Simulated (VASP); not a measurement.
# Density of states: which plane-wave cutoff (eV) is enough?

VASP 6.6.1, density of states. Wanted: density of states by 0.5 eV bins within 4 %; centre of the states within 12 eV below the valence top within 0.01 eV; states at the Fermi level within 4 %.

Each entry is the loosest tested value from which on all tighter ones lie within half of the tolerance of the tightest run of that material's series.

| Material | Functional | Density of states by 0.5 eV bins: plane-wave cutoff (eV) | Centre of the states within 12 eV below the valence top: plane-wave cutoff (eV) | States at the Fermi level: plane-wave cutoff (eV) |
|---|---|---|---|---|
| Y (Fm-3m) | PBEsol | 200 | 270 | ≤ 160 |
| Hf (Fm-3m) | LDA | 220 | 220 | ≤ 180 |
| Au (Im-3m) | LDA | 230 | 370 | ≤ 180 |
| Zr (Im-3m) | LDA | 230 | 370 | ≤ 180 |
| Fe (Im-3m) | PBE+U | 270 | 270 | ≤ 220 |
| Nb (Im-3m) | PBEsol | 300 | 300 | ≤ 240 |
| Al₂Pt (Fm-3m) | PBE | 380 | 240 | ≤ 190 |
| Li (Fm-3m) | RPBE | 500 | 650 | ≤ 400 |

A ≤ means that even the loosest run tried was enough; a > means that the value before the tightest run was still off, so the need isn't settled.

Wall-clock times: LDA relaxation (3 runs), 8.6 to 27 min each; PBEsol relaxation (2 runs), 9.8 to 21 min each; PBE relaxation (3 atoms), 16 min; RPBE relaxation, 18 min; PBE+U relaxation, 36 min. They ran on one MPI rank of various AMD EPYC and Intel Xeon processors. This isn't a like-for-like benchmark. The hosts were shared, so the times are rough.
